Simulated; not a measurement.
Y2C, 3 atoms in the cell. Symmetry: R-3m, No. 166, trigonal system. Conventional cell: a = 3.625 Å, b = 3.625 Å, c = 17.964 Å, α = 90.00°, β = 90.00°, γ = 120.00°. Around Y (site symmetry 3m) lie 3 C at 2.49 Å. Around C (site symmetry -3m) lie 6 Y at 2.49 Å. 

```yaml
Program: an electronic-structure code
Task: single point
Functional: HSE06 form with a typed share of exact exchange
Potentials_or_basis: built-in PAW
Cutoff: "420 eV (not typed: the program's choice for these potentials)"
k_mesh: 5 × 5 × 5
Occupations: fermi-dirac, width 0.05 eV
Spin: no spin polarisation
Screening_1/Å: 0.2
Share_of_exact_exchange: 0.5
```

Hardware: 1 × NVIDIA H100 80GB HBM3 with 2 threads of AMD EPYC 7R13 Processor (Zen 3) (shared host).

Q: How long does it take, and how much memory?

A: It took 11 s on 1 × NVIDIA H100 80GB HBM3 with 2 threads of AMD EPYC 7R13 Processor (Zen 3), with other jobs on the host, peak memory 2.5 GiB. Counts: scf iterations 22, plane waves 1299, k points 19, bands 17.
